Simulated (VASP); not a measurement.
Runs of VASP 6.6.1 on ScC. It takes space group Fm-3m (No. 225, cubic). The conventional cell has a = 4.686 Å, b = 4.686 Å, c = 4.686 Å, α = 90.00°, β = 90.00°, γ = 90.00°. Sc (site symmetry m-3m) is surrounded by 6 C at 2.34 Å. Around C (site symmetry m-3m) lie 6 Sc at 2.34 Å. The cell comes from a database or a generator and needn't be the stable form of this composition.

```tsv
k mesh	mesh quality	gap on the mesh (eV)	pressure (GPa)
5 × 5 × 5	coarse	none	(a)
10 × 10 × 10	not flagged	none	-4.6
8 × 8 × 8	not flagged	none	-4.4
7 × 7 × 7	not flagged	none	-4.6
```

Alike in all rows: task single point; level PBEsol; potentials or basis VASP PAW PBE potentials, release 64 (Sc_sv, C); no spin polarisation; cell as given; cutoff (eV) 520; smearing fermi-dirac 0.1 eV.

Problem. Fill in the values left out.

Solution. (a) -4.5.

Caveats: some runs use coarse meshes; the PAW data sets were made with another functional, which shifts forces and pressure a little.

A gap of «none» marks a metal or a gap under the smearing width.

Time and hardware: 4 timed runs behind this (PBEsol single point; inputs of 2 atoms) took 18 to 50 s of wall time each, on one MPI rank of AMD EPYC 7R43 (Zen 3). Launch command: `mpirun -np 1 vasp_std > vasp.out`. The hosts were shared with other jobs.
